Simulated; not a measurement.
A run that asked for the observables at the nuclei.

```yaml
crystal:
  lattice:
    - [1.6645003098, 0.9609997019, 8.32667]
    - [-3.3290006196, 1.9219994038, 16.65334]
    - [0.0, -5.7659982114, 24.98001]
  atoms:
    - { symbol: Al, position: [0.128, 0.064, 0.0426666667] }
    - { symbol: Al, position: [0.128, 0.064, 0.376] }
    - { symbol: Al, position: [0.128, 0.064, 0.7093333333] }
    - { symbol: Al, position: [0.128, 0.564, 0.0426666667] }
    - { symbol: Al, position: [0.128, 0.564, 0.376] }
    - { symbol: Al, position: [0.128, 0.564, 0.7093333333] }
    - { symbol: Al, position: [0.872, 0.436, 0.2906666667] }
    - { symbol: Al, position: [0.872, 0.436, 0.624] }
    - { symbol: Al, position: [0.872, 0.436, 0.9573333333] }
    - { symbol: Al, position: [0.872, 0.936, 0.2906666667] }
    - { symbol: Al, position: [0.872, 0.936, 0.624] }
    - { symbol: Al, position: [0.872, 0.936, 0.9573333333] }
    - { symbol: Al, position: [0.293, 0.1465, 0.0976666667] }
    - { symbol: Al, position: [0.293, 0.1465, 0.431] }
    - { symbol: Al, position: [0.293, 0.1465, 0.7643333333] }
    - { symbol: Al, position: [0.293, 0.6465, 0.0976666667] }
    - { symbol: Al, position: [0.293, 0.6465, 0.431] }
    - { symbol: Al, position: [0.293, 0.6465, 0.7643333333] }
    - { symbol: Al, position: [0.707, 0.3535, 0.2356666667] }
    - { symbol: Al, position: [0.707, 0.3535, 0.569] }
    - { symbol: Al, position: [0.707, 0.3535, 0.9023333333] }
    - { symbol: Al, position: [0.707, 0.8535, 0.2356666667] }
    - { symbol: Al, position: [0.707, 0.8535, 0.569] }
    - { symbol: Al, position: [0.707, 0.8535, 0.9023333333] }
    - { symbol: As, position: [0.217, 0.1085, 0.0723333333] }
    - { symbol: C, position: [0.217, 0.1085, 0.4056666667] }
    - { symbol: C, position: [0.217, 0.1085, 0.739] }
    - { symbol: C, position: [0.217, 0.6085, 0.0723333333] }
    - { symbol: C, position: [0.217, 0.6085, 0.4056666667] }
    - { symbol: C, position: [0.217, 0.6085, 0.739] }
    - { symbol: C, position: [0.783, 0.3915, 0.261] }
    - { symbol: C, position: [0.783, 0.3915, 0.5943333333] }
    - { symbol: C, position: [0.783, 0.3915, 0.9276666667] }
    - { symbol: C, position: [0.783, 0.8915, 0.261] }
    - { symbol: C, position: [0.783, 0.8915, 0.5943333333] }
    - { symbol: C, position: [0.783, 0.8915, 0.9276666667] }
    - { symbol: C, position: [0.0, 0.0, 0.0] }
    - { symbol: C, position: [0.0, 0.0, 0.3333333333] }
    - { symbol: C, position: [0.0, 0.0, 0.6666666667] }
    - { symbol: C, position: [0.0, 0.5, 0.0] }
    - { symbol: C, position: [0.0, 0.5, 0.3333333333] }
    - { symbol: C, position: [0.0, 0.5, 0.6666666667] }
total_charge: 1
kpoints:
  mp_grid: { grid: [6, 3, 2] }
scf:
  occupations: { method: fermi_dirac, width: 0.01 }
hamiltonian:
  xc: pbe
  pseudopotentials: { kind: paw }
output:
  forces: true
  stress: true
  populations: true
  efg:
    quadrupole_moments_barn: { Al: 0.1466, As: 0.311 }
    contact_densities: true
```

```sh
dft run input.yaml --threads 4 --pin off --max-ram 8192MiB --backend cpu --events-out ev --progress --plain --runs-dir out
```

Question: How does the run end?

Answer: The input was rejected before any iteration. The program says:

```
Error: lattice basis is severely non-reduced: shortest translation is 6.6580 Å, but the {-1,0,1}³ search on the as-given basis sees 8.5456 Å — symmetry detection works on the as-given basis, and so does FFT-grid sizing under basis.fft_grid_basis: typed, and both would misbehave. In the place of this lattice type its Niggli-reduced vectors on the same Cartesian axes, the atoms on those, and anew each key that counts along a vector, names one or is in fractions of them (kpoints.mp_grid, say): crystal.lattice as [[6.6580012392, 0.0, 0.0], [-1.6645003098, -0.9609997019, -8.32667], [-1.6645003098, 8.648997317100001, 0.0]], beside which a position_ang stands as typed where every site is listed (a …
```

Time and hardware: the run behind this (42 atoms in its input) lasted 0.34 s of wall time on 4 threads of Intel Xeon at 2.5 GHz (Skylake/Cascade Lake). The host was shared, so the time is rough. The program was a development build.
